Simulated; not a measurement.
## SrMg$_{2}$Sb$_{2}$: what changed settings do

The reference input for the program (plane-wave DFT with PAW):

```yaml
crystal:
  lattice:
    - [4.7000002608, 0.0, 0.0]
    - [-2.3500001304, 4.0703196236, 0.0]
    - [0.0, 0.0, 7.83]
  atoms:
    - { symbol: Sr, position: [0.0, 0.0, 0.0] }
    - { symbol: Mg, position: [0.3333333333, 0.6666666667, 0.6286] }
    - { symbol: Mg, position: [0.6666666667, 0.3333333333, 0.3714] }
    - { symbol: Sb, position: [0.3333333333, 0.6666666667, 0.2571] }
    - { symbol: Sb, position: [0.6666666667, 0.3333333333, 0.7429] }
basis:
  ecutwfc: 420
kpoints:
  mp_grid: { grid: [6, 6, 2] }
hamiltonian:
  xc: pbe
scf:
  occupations: { method: gaussian, width: 0.1 }
output:
  forces: true
  stress: true
  eigenvalues: true
```

Command:

```bash
dft run input.yaml --threads 1 --pin off --max-ram 1331MiB --backend cpu --events-out ev --progress --plain --runs-dir out
```

The run converges in 7 SCF iterations on 14 irreducible k-points: pressure 1.12 GPa, largest force 0.070 eV/Å, gap on the sampled k-points 0.98 eV.

These settings were drawn at random to show what each does; none of the numbers is a converged property of the crystal. Each trial's input is given as a difference from the reference's; energies are extrapolated to zero smearing where there is one, and pressure is positive in compression.

Question: Trial 1:

```diff
 hamiltonian:
+  dispersion: d3bj
 scf:
+  n_extra_bands: 20
```

What does the program give?

Answer: The run converges in 7 SCF iterations on 14 irreducible k-points: pressure -0.79 GPa, largest force 0.057 eV/Å, gap on the sampled k-points 0.98 eV.

Question: Trial 2:

```diff
 basis:
+  ecutrho_ratio: 2
 kpoints:
-  mp_grid: { grid: [6, 6, 2] }
+  mp_grid: { grid: [3, 3, 1] }
 scf:
+  n_extra_bands: 1
+  eigensolver: { kind: davidson, full_accuracy: true }
+  max_iter: 62
```

What happens?

Answer: The run converges in 6 SCF iterations on 3 irreducible k-points: energy 17.3 meV per atom above the reference, pressure 1.18 GPa, largest force 0.121 eV/Å, gap on the sampled k-points 1.23 eV. It warns that the density cutoff lies under the recommended one.

Question: Trial 3:

```diff
 kpoints:
-  mp_grid: { grid: [6, 6, 2] }
+  mp_grid: { kspacing: 0.67 }
 hamiltonian:
-  xc: pbe
+  xc: pbesol
 scf:
-  occupations: { method: gaussian, width: 0.1 }
+  occupations: { method: tetrahedron_uncorrected }
+  convergence: { dr2_threshold: "1e-3 eV" }
```

What does the program give?

Answer: The run converges in 6 SCF iterations on 6 irreducible k-points: pressure -0.19 GPa, largest force 0.106 eV/Å, gap on the sampled k-points 1.18 eV. It warns that the printed bands weren't solved further after the SCF; that the SCF threshold is loose for the forces; that the SCF threshold is loose for the stress.

Question: Trial 4:

```diff
 crystal:
   atoms:
-    - { symbol: Sr, position: [0.0, 0.0, 0.0] }
+    - { symbol: sr, position: [0.0, 0.0, 0.0] }
 scf:
+  max_iter: 86
```

What does the program give?

Answer: The program refuses the input:

```text
Error: YAML parse error: error: line 7 column 17: `sr` is not an element symbol (H … Og, case-exact)
```

Question: Trial 5:

```diff
 hamiltonian:
-  xc: pbe
+  xc: pbesol
 scf:
+  max_iter: 30
+  convergence: { dr2_threshold: "1e-4 eV" }
+  conv_thr: 1.0e-08
```

How does this run end?

Answer: The program refuses the input:

```text
Error: YAML parse error: error: line 22 column 3: unknown field `conv_thr`, expected one of max_iter, algorithm, n_extra_bands, self_checks, convergence, lower_state_search, omitted_lower_state_checks, lower_solution_reach, mixing, occupations, eigensolver, initial_density, exx
```

Next try, without the unknown key:

```diff
 scf:
-  conv_thr: 1.0e-08
```

The run converges in 6 SCF iterations on 14 irreducible k-points: pressure -0.38 GPa, largest force 0.091 eV/Å, gap on the sampled k-points 0.93 eV. It warns that the SCF threshold is loose for the forces; that the SCF threshold is loose for the stress.

Question: Trial 6:

```diff
 basis:
+  ecutrho_ratio: 10
 kpoints:
-  mp_grid: { grid: [6, 6, 2] }
+  mp_grid: { grid: [3, 3, 1] }
 scf:
+  mixing:
+    algorithm: anderson
+    beta: 0.87
+    ndim: 6
+    preconditioner: local_kerker
+  max_iter: 60
```

How does this run end?

Answer: The run converges in 7 SCF iterations on 3 irreducible k-points: energy 17.4 meV per atom above the reference, pressure 1.18 GPa, largest force 0.120 eV/Å, gap on the sampled k-points 1.22 eV.